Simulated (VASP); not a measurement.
# CsH (Pm-3m) in VASP: RPA correlation energy with PBE

Aim: the RPA correlation energy of CsH with PBE.

Everything below comes from runs of VASP 6.6.1. Logs are shortened: lines on timing, memory, paths and dates and some standing lists are left out, and cuts for length are marked.

**1. The undisturbed crystal**

Symmetry: Pm-3m, No. 221, cubic system. The conventional cell has a = 3.818 Å, b = 3.818 Å, c = 3.818 Å, α = 90.00°, β = 90.00°, γ = 90.00°. Cs (site symmetry m-3m) has 8 H at 3.31 Å as nearest neighbours. H (site symmetry m-3m) has 8 Cs at 3.31 Å as nearest neighbours.

The cell comes from a database or a generator and needn't be the stable form of this composition.

**2. RPA correlation energy, PBE (volume scaled by 1.04)**

POSCAR

```
CsH
1.0
    3.8686565199      0.0000000000      0.0000000000
    0.0000000000      3.8686565199      0.0000000000
    0.0000000000      0.0000000000      3.8686565199
Cs H
1 1
Direct
    0.0000000000      0.0000000000      0.0000000000
    0.5000000000      0.5000000000      0.5000000000
```

INCAR.step1

```
SYSTEM = CsH
ALGO = Normal ; EDIFF = 1E-8
ENCUT = 400 ; GGA = PE
ISMEAR = 0 ; LASPH = .TRUE.
LCHARG = .FALSE. ; LREAL = .FALSE.
LWAVE = .TRUE. ; NELM = 80
PREC = Accurate ; SIGMA = 0.05
```

INCAR.step2

```
SYSTEM = CsH
AEXX = 1.0 ; AGGAC = 0.0
ALDAC = 0.0 ; ALGO = EIGENVAL
EDIFF = 1E-8 ; ENCUT = 400
GGA = PE ; ISMEAR = 0
ISTART = 1 ; LASPH = .TRUE.
LCHARG = .FALSE. ; LHFCALC = .TRUE.
LREAL = .FALSE. ; LWAVE = .FALSE.
NELM = 1 ; PREC = Accurate
PRECFOCK = Fast ; SIGMA = 0.05
```

INCAR.step3

```
SYSTEM = CsH
ALGO = Exact ; EDIFF = 1E-8
ENCUT = 400 ; GGA = PE
ISMEAR = 0 ; ISTART = 1
LASPH = .TRUE. ; LCHARG = .FALSE.
LOPTICS = .TRUE. ; LREAL = .FALSE.
LWAVE = .TRUE. ; NBANDS = 1064
NELM = 1 ; PREC = Accurate
SIGMA = 0.05
```

INCAR.step4

```
SYSTEM = CsH
ALGO = ACFDT ; EDIFF = 1E-8
ENCUT = 400 ; ENCUTGW = 250
GGA = PE ; ISMEAR = 0
ISTART = 1 ; LASPH = .TRUE.
LCHARG = .FALSE. ; LREAL = .FALSE.
LWAVE = .FALSE. ; NBANDS = 1064
NELM = 80 ; NOMEGA = 8
PREC = Accurate ; PRECFOCK = Fast
SIGMA = 0.05
```

KPOINTS

```
k-points
0
G
  4 4 4
  0 0 0
```

Potentials or basis: VASP PAW PBE potentials, release 64 (Cs_sv_GW, H_GW).

Run with:

```console
$ cat potpaw_PBE.64/Cs_sv_GW/POTCAR potpaw_PBE.64/H_GW/POTCAR > POTCAR
$ cp INCAR.step1 INCAR
$ mpirun -np 1 vasp_std > vasp.out
$ cp INCAR.step2 INCAR
$ mpirun -np 1 vasp_std > vasp.out
$ cp INCAR.step3 INCAR
$ mpirun -np 1 vasp_std > vasp.out
$ cp INCAR.step4 INCAR
$ mpirun -np 1 vasp_std > vasp.out
```

OUTCAR:

```text
SYSTEM = CsH
   EDIFF = 1E-8
   ENCUT = 400
   ENCUTGW = 250
   GGA = PE
   ISMEAR = 0
   ISTART = 1
   LASPH = .TRUE.
   LREAL = .FALSE.
   NELM = 80
   PREC = Accurate
   PRECFOCK = Fast

 ion  position               nearest neighbor table
   1  0.000  0.000  0.000-
   2  0.500  0.500  0.500-

  LATTYP: Found a simple cubic cell.
 ALAT       =     3.8686565199

  Lattice vectors:

 A1 = (   3.8686565199,   0.0000000000,   0.0000000000)
 A2 = (   0.0000000000,   3.8686565199,   0.0000000000)
 A3 = (   0.0000000000,   0.0000000000,   3.8686565199)

Analysis of symmetry for initial positions (statically):
=====================================================================
 Subroutine PRICEL returns:
 Original cell was already a primitive cell.

 Routine SETGRP: Setting up the symmetry group for a
 simple cubic supercell.

 Subroutine GETGRP returns: Found 48 space group operations
 (whereof 48 operations were pure point group operations)
 out of a pool of 48 trial point group operations.

The static configuration has the point symmetry O_h .

Analysis of symmetry for dynamics (positions and initial velocities):
=====================================================================
 Subroutine PRICEL returns:
 Original cell was already a primitive cell.

 Routine SETGRP: Setting up the symmetry group for a
 simple cubic supercell.

 Subroutine GETGRP returns: Found 48 space group operations
 (whereof 48 operations were pure point group operations)
 out of a pool of 48 trial point group operations.

The dynamic configuration has the point symmetry O_h .

 Subroutine INISYM returns: Found 48 space group operations
 (whereof 48 operations are pure point group operations),
 and found     1 'primitive' translations

----------------------------------------------------------------------------------------

                                     Primitive cell

  volume of cell :      57.9003

  direct lattice vectors                    reciprocal lattice vectors
     3.868656520  0.000000000  0.000000000     0.258487667  0.000000000  0.000000000
     0.000000000  3.868656520  0.000000000     0.000000000  0.258487667  0.000000000
     0.000000000  0.000000000  3.868656520     0.000000000  0.000000000  0.258487667

  length of vectors
     3.868656520  3.868656520  3.868656520     0.258487667  0.258487667  0.258487667

  position of ions in fractional coordinates (direct lattice)
     0.000000000  0.000000000  0.000000000
     0.500000000  0.500000000  0.500000000

  ion indices of the primitive-cell ions
   primitive index   ion index
                 1           1
                 2           2

----------------------------------------------------------------------------------------

 KPOINTS: k-points

Automatic generation of k-mesh.
 Grid dimensions read from file:
 generate k-points for:    4    4    4

 Generating k-lattice:

  Cartesian coordinates                     Fractional coordinates (reciprocal lattice)
     0.064621917  0.000000000  0.000000000     0.250000000  0.000000000  0.000000000
     0.000000000  0.064621917  0.000000000     0.000000000  0.250000000  0.000000000
     0.000000000  0.000000000  0.064621917     0.000000000  0.000000000  0.250000000

  Length of vectors
     0.064621917  0.064621917  0.064621917

  Shift w.r.t. Gamma in fractional coordinates (k-lattice)
     0.000000000  0.000000000  0.000000000

 Subroutine IBZKPT returns following result:
 ===========================================

 Found     10 irreducible k-points:

 Following reciprocal coordinates:
            Coordinates               Weight
  0.000000  0.000000  0.000000      1.000000
  0.250000  0.000000  0.000000      6.000000
  0.500000  0.000000  0.000000      3.000000
  0.250000  0.250000  0.000000     12.000000
  0.500000  0.250000  0.000000     12.000000
  0.500000  0.500000  0.000000      3.000000
  0.250000  0.250000  0.250000      8.000000
  0.500000  0.250000  0.250000     12.000000
  0.500000  0.500000  0.250000      6.000000
  0.500000  0.500000  0.500000      1.000000
   k-points           NKPTS =     10   k-points in BZ     NKDIM =     64   number of bands    NBANDS=   1064
   number of dos      NEDOS =    301   number of ions     NIONS =      2
   total plane-waves  NPLWV =  21952
   dimension x,y,z NGX =    28 NGY =   28 NGZ =   28
   dimension x,y,z NGXF=    56 NGYF=   56 NGZF=   56
   ions per type =               1   1
   NGX,Y,Z   is equivalent  to a cutoff of  12.03, 12.03, 12.03 a.u.
   NGXF,Y,Z  is equivalent  to a cutoff of  24.06, 24.06, 24.06 a.u.
 SYSTEM =  CsH
   PREC   = accura    normal or accurate (medium, high low for compatibility)
   ISTART =      1    job   : 0-new  1-cont  2-samecut
   ICHARG =      0    charge: 1-file 2-atom 10-const
   ISPIN  =      1    spin polarized calculation?
   LNONCOLLINEAR =      F non collinear calculations
   LSORBIT =      F    spin-orbit coupling
   LASPH  =      T    aspherical Exc in radial PAW
   ENCUT  =  400.0 eV  29.40 Ry    5.42 a.u.   6.31  6.31  6.31*2*pi/ulx,y,z
   NELM   =     80;   NELMIN=  2; NELMDL=  0     # of ELM steps
   EDIFF  = 0.1E-07   stopping-criterion for ELM
   LREAL  =      F    real-space projection
   EDIFFG = 0.1E-06   stopping-criterion for IOM
   NSW    =      0    number of steps for IOM
   IBRION =     -1    ionic relax: 0-MD 1-quasi-New 2-CG
   NFREE  =      0    steps in history (QN), initial steepest desc. (CG)
   ISIF   =      0    stress and relaxation
   ISYM   =      3    0-nonsym 1-usesym 2-fastsym
   POTIM  = 0.5000    time-step for ionic-motion
   TEBEG  =    0.0;   TEEND  =   0.0 temperature during run
   PSTRESS=    0.0 pullay stress
   NELECT =      10.0000    total number of electrons
   NUPDOWN=      -1.0000    fix difference up-down
   EMIN   =  10.00;   EMAX   =-10.00  energy-range for DOS
   EFERMI =   0.00;   METHOD = LEGACY
   ISMEAR =     0;   SIGMA  =   0.05  broadening in eV -4-tet -1-fermi 0-gaus
   EFERMI_NEDOS =   21; number of points for ismear=-14 and -15
   IALGO  =     38    algorithm
   IMIX   =      4    mixing-type and parameters
     AMIX     =   0.40;   BMIX     =  1.00
     AMIX_MAG =   1.60;   BMIX_MAG =  1.00
  volume/ion in A,a.u.               =      28.95       195.37
  Fermi-wavevector in a.u.,A,eV,Ry     =   0.911692  1.722847 11.308914  0.831182
  Thomas-Fermi vector in A             =   2.036001
   LORBIT       =      0    0 simple, 1 ext, 2 COOP (PROOUT), +10 PAW based schemes
   GGA     = PE    functional components
   LHFCALC =     T    Hartree Fock is set to
   PRECFOCK=fast      Normal, Fast or Accurate (Low or Medium for compatibility)
   ENCUT4O =  -1.0   cutoff for four orbital integrals eV
   NKREDX  =     1    reduce k-point grid by
   NKREDY  =     1    reduce k-point grid by
   NKREDZ  =     1    reduce k-point grid by
   AEXX    =    1.0000 exact exchange contribution
   HFSCREEN=    0.0000 screening length (either q_TF or 0.3 A-1)
   HFSCREENC=   0.0000 screening length for correlation (either q_TF or 0.3 A-1)
   ENCUTFOCK=  -1.0 apply spherical cutoff to Coloumb kernel
   IVDW    =     0    specifies the selected vdW correction
   LEPSILON=     F    determine dielectric tensor
   LRPA    =     F    only Hartree local field effects (RPA)
   LRPAFORCE           =     F    calculate RPA forces
   ENCUTGW             = 250.0    cutoff for response function in eV
   ENCUTGWSOFT         = 200.0    soft cutoff for Coulomb kernel in GW response function in eV
   ENCUTLF             =  -1.0    cutoff for local field effects
   NELMGW              =     1    number of iterations in solving QP/BSE equation
   NELMHF              =     1    number of iterations in the inner HF iteration
   NKREDLFX            =     1    NKREDLFY  =   1   NKREDLFZ  =   1
 non-spin polarized calculation
 Gauss-broadening in eV      SIGMA  =   0.05
  energy-cutoff  :      400.00
  volume of cell :       57.90
 maximum number of plane-waves:      1064
 NGX is ok and might be reduce to    28
  NGX = 14; NGY = 14; NGZ = 14
   NGX = 13   NGY = 13   NGZ = 13
 maximum number of plane-waves:       552

      cutoff energy     smooth cutoff   RPA   correlation   Hartree contr. to MP2
---------------------------------------------------------------------------------
            250.000           200.000      -12.2290761031      -16.5123022502
            238.095           190.476      -12.1588390349      -16.4375665570
            226.757           181.406      -12.0848906890      -16.3585627567
            215.959           172.768      -12.0060522399      -16.2739384042
            205.676           164.541      -11.9231879150      -16.1845343079
            195.882           156.705      -11.8351205283      -16.0889735831
            186.554           149.243      -11.7419479027      -15.9872696771
            177.670           142.136      -11.6438904784      -15.8795521609
  linear regression
  converged value                          -13.0988472196      -17.4542797726
```

Run time: 51 min. Hardware: 1 thread of AMD EPYC 7R43 (Zen 3), shared host; peak memory 1.4 GiB.

What came out:

- Band gap on the k mesh, mean-field level: 2.58 eV, indirect (least direct gap 2.76 eV)
- RPA correlation energy: -6.549 eV/atom
- RPA total energy per cell: -22.721 eV
- RPA correlation energy per cell: -13.099 eV

Caveat: spin-orbit coupling is left out, which moves the levels of the heavy elements. A k mesh can miss the band edges.
